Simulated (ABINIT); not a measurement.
Runs of ABINIT 10.8.3 (patched build) on SnS2 (Berndtite-2T). The structure is trigonal, space group P-3m1 (No. 164). The conventional cell has a = 3.639 Å, b = 3.639 Å, c = 5.868 Å, α = 90.00°, β = 90.00°, γ = 120.00°. Sn (site symmetry -3m) has 6 S at 2.56 Å as nearest neighbours. Around S (site symmetry 3m) lie 3 Sn at 2.56 Å. 

| task | level | spin | cutoff (eV) | fine-grid cutoff | gap on the mesh (eV) | pressure (GPa) | largest force (eV/Å) |
| --- | --- | --- | --- | --- | --- | --- | --- |
| single point | WC | off | 707 | 1306.15 eV | 1.36 | 1.2 | 0.13 |
| single point | RPBE | off | 707 | 1306.15 eV | 1.55 | 6.1 | 0.27 |
| single point | PW91 | off | 707 | 1306.15 eV | 1.44 | 4.1 | 0.25 |
| single point | PBEsol | off | 707 | 1306.15 eV | 1.37 | 1.0 | 0.10 |
| single point | AM05 | off | 707 | 1306.15 eV | 1.41 | 1.3 | - |
| single point | BLYP | off | 707 | 1306.15 eV | 1.44 | (b) | (a) |
| single point | LDA | off | 707 | 1306.15 eV | 1.28 | -0.8 | 0.02 |
| single point | PBE | off | 707 | 1306.15 eV | 1.46 | 4.1 | 0.24 |
| band structure | PBE | off | 599 | 1197.3 eV | 1.46 | 4.3 | 0.24 |
| single point | revPBE | off | 707 | 1306.15 eV | 1.53 | 5.6 | 0.26 |
| band structure | PBE | SOC, no magnetisation | 599 | 1197.3 eV | 1.46 | 4.3 | 0.24 |

Alike in all rows: potentials or basis JTH PAW PBE v2.0; cell as given; k mesh 8 × 8 × 5; smearing fermi-dirac 0.05 eV.

Task: Fill in the values left out.

Result: (a) 0.52; (b) 8.6.

Caveats: spin-orbit coupling is left out, which moves the levels of the heavy elements (some runs); this functional lacks dispersion, which binds the layers, so the pressure and a relaxed spacing across them are unreliable (some runs); an odd mesh through Γ misses points on the zone boundary, where band edges often lie (some runs); the PAW data sets were made with another functional, which shifts forces and pressure a little (some runs).

A k mesh can miss the band edges, and rows without SOC leave out spin-orbit coupling on Sn.

Run times: 11 timed runs behind this (inputs of 3 atoms) took 49 s to 5.6 min of wall time each (median 56 s), on one thread of AMD EPYC 9R45 (Zen 5) or Arm Neoverse V2. For example: LDA single point, 49 s; RPBE single point, 55 s; WC single point, 56 s; PBE band structure, 59 s; PBEsol single point, 62 s; PBE band structure with spin-orbit coupling, 5.6 min. Launch command: `abinit run.abi > log 2>&1`. Each time covers all that its run computed. The hosts were shared with other jobs.
